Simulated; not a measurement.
A run of the program:

Contents of input.yaml:

```yaml
crystal:
  lattice:
    - [0.0, 3.0393308489, 3.0393308489]
    - [3.0393308489, 0.0, 3.0393308489]
    - [3.0393308489, 3.0393308489, 0.0]
  atoms:
    - { symbol: Lu, position: [0.0, 0.0, 0.0] }
    - { symbol: Sb, position: [0.5, 0.5, 0.5] }
kpoints:
  mp_grid: { grid: [8, 8, 8] }
scf:
  occupations: { method: fermi_dirac, width: 0.05 }
hamiltonian:
  xc: pbesol
  pseudopotentials: { kind: all_electron, lapw: { basis_error: 0.001 } }
output:
  forces: true
  stress: true
relax:
  f_tol: 0.005
  max_steps: 60
  cell: {}
```

Potentials or basis: all-electron LAPW, scalar-relativistic.

Run with:

```bash
$ dft run input.yaml --threads 1 --pin off --max-ram 3072MiB --backend cpu --events-out ev --progress --plain --runs-dir out
```

Hardware: 1 thread of Arm Neoverse V1, with other jobs on the host.

Problem. How long does it take, and how much memory?

Solution. Run time: 38 s on 1 thread of Arm Neoverse V1 (shared host), peak memory 0.34 GiB. Counts: scf iterations 28, plane waves 459, k points 29, bands 35, ion steps 5.
